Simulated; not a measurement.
input.yaml

```yaml
crystal:
  lattice:
    - [-1.693379308, 1.693379308, 5.560522984]
    - [1.693379308, -1.693379308, 5.560522984]
    - [1.693379308, 1.693379308, -5.560522984]
  atoms:
    - { symbol: Hf, position: [0.3663823998, 0.3663823998, 0.0] }
    - { symbol: Hf, position: [0.6336176002, 0.6336176002, 0.0] }
    - { symbol: Au, position: [0.0, 0.0, 0.0] }
basis:
  ecutwfc: 420
kpoints:
  mp_grid: { grid: [18, 18, 18] }
hamiltonian:
  xc: pbe
scf:
  occupations: { method: gaussian, width: 0.1 }
output:
  forces: true
  stress: true
  eigenvalues: true
  populations: true
```

It can be run as
```bash
dft run input.yaml --threads 1 --pin off --backend cpu --events-out ev --progress --plain --runs-dir out  # memory cap (--max-ram) not shown
```

Computed with an electronic-structure code, DFT PBE, scalar-relativistic, plane waves, PAW.

From the run's log, abridged (final results; tables in files aren't shown):

```
SCF 1 converged in 8 iterations: F = -44592.006796 eV  dr2 = 1.32e-8
SCF converged after 8 iterations
Free energy (F): -44592.006796 eV
Harris-Foulkes:  -44592.006796 eV  (|F-HF|=9.50e-9)
Internal energy: -44591.986122 eV  (E = F + TS)
E sigma→0 (E₀):  -44591.996459 eV
Entropy (-TS):   -0.020674 eV (-6.891 meV/atom)
Fermi energy:    19.660870 eV
--- Per-component energies (eV) ---
  E_band       = -209.822191
  E_kinetic    = 1451.493196
  E_local      = -12571.017830  (includes V_loc(G=0)·N_el)
  E_nonlocal   = -2419.758354
  E_hartree    = 5824.714349
  E_xc         = -829.096073
  E_vxc        = -808.964548  (∫ρ·V_xc dr)
  E_paw        = -23558.580400  (= ΣΔE_a)
  E_vpaw       = 2489.003968  (= ΣTr[D̂ρ^β])
  E_aug_tail   = 0.001453  (compensation charges beyond the density's cutoff)
  E_ewald      = -12489.742462
  E_smearing   = -0.020674  (= −TS)
--- Forces (eV/Å), atoms counted from 1 ---
  atom   1  Hf     0.00000000     0.00000000    -3.55993862
  atom   2  Hf     0.00000000     0.00000000     3.55993862
  atom   3  Au     0.00000000     0.00000000     0.00000000
--- Stress (GPa, compression-positive) ---
        4.974757       0.000000       0.000000
        0.000000       4.974757       0.000000
        0.000000       0.000000       4.661426
  P = ⅓ Tr σ = 4.8703 GPa (48.703 kbar)
--- Band table (eV; the first three rows and the last of 480) ---
  k-point 0: bands = ["-87.2750", "-42.6081", "-42.5770", "-38.7042", "-38.7042", "-38.6243", "-11.5429", "-11.1451", "-11.1451", "-11.1396", "-11.1396", "-10.9980", "7.4212", "7.4337", "7.4371", "7.4371", "7.4374", "7.4449", "7.4449", "7.4467", "7.4568", "7.4585", "7.4585", "7.4644", "7.4696", "7.4696", "10.9004", "12.8154", "13.6183", "14.2462", "14.3627", "14.3627", "16.1424", "18.6816", "18.9586", "20.6324", "20.6508", "21.0666", "21.0666", "22.4303", "22.4303", "23.6247", "23.8018"]
  k-point 1: bands = ["-87.2750", "-42.6076", "-42.5766", "-38.7046", "-38.7045", "-38.6244", "-11.5388", "-11.1515", "-11.1498", "-11.1492", "-11.1454", "-10.9982", "7.4217", "7.4342", "7.4353", "7.4369", "7.4405", "7.4446", "7.4447", "7.4479", "7.4573", "7.4575", "7.4579", "7.4634", "7.4692", "7.4695", "11.0124", "12.8636", "13.6491", "14.2074", "14.2560", "14.3306", "16.3574", "18.7596", "18.7701", "20.5874", "20.5994", "21.0942", "21.3485", "22.2260", "22.3754", "23.7157", "23.7496"]
  k-point 2: bands = ["-87.2749", "-42.6061", "-42.5753", "-38.7059", "-38.7053", "-38.6246", "-11.5273", "-11.1758", "-11.1699", "-11.1631", "-11.1620", "-10.9991", "7.4230", "7.4347", "7.4354", "7.4362", "7.4444", "7.4445", "7.4450", "7.4503", "7.4541", "7.4563", "7.4590", "7.4609", "7.4681", "7.4691", "11.3387", "13.0059", "13.7237", "14.0421", "14.1089", "14.2465", "16.8770", "18.4083", "19.0062", "20.4397", "20.5312", "21.1915", "21.6340", "21.8752", "22.2499", "23.7662", "23.8570"]
  k-point 479: bands = ["-87.2750", "-42.5997", "-42.5855", "-38.7042", "-38.7042", "-38.6244", "-11.4177", "-11.1812", "-11.1812", "-11.1324", "-11.1031", "-11.1031", "7.4164", "7.4253", "7.4402", "7.4402", "7.4410", "7.4410", "7.4448", "7.4515", "7.4515", "7.4530", "7.4599", "7.4642", "7.4782", "7.4782", "11.5247", "12.7798", "13.6734", "14.2524", "14.2844", "14.3546", "14.3546", "19.6012", "19.6482", "19.7963", "20.2820", "20.2820", "21.3543", "23.1438", "24.3227", "24.7179", "24.7179"]
--- Löwdin populations: 3 sites ---
  site symbol q [e]
     0     Hf     26.0503
     1     Hf     26.0503
     2     Au     18.4854
  spilling = 0.005829 (of n_electrons = 71.000000)
```

The calculation finished and met its thresholds.

Spin–orbit coupling is left out, which can shift energies with elements as heavy as these.

The PBE single point behind this (3 atoms in its input) needed 36 s (wall time) on one thread (processor not recorded). The program was a development build.
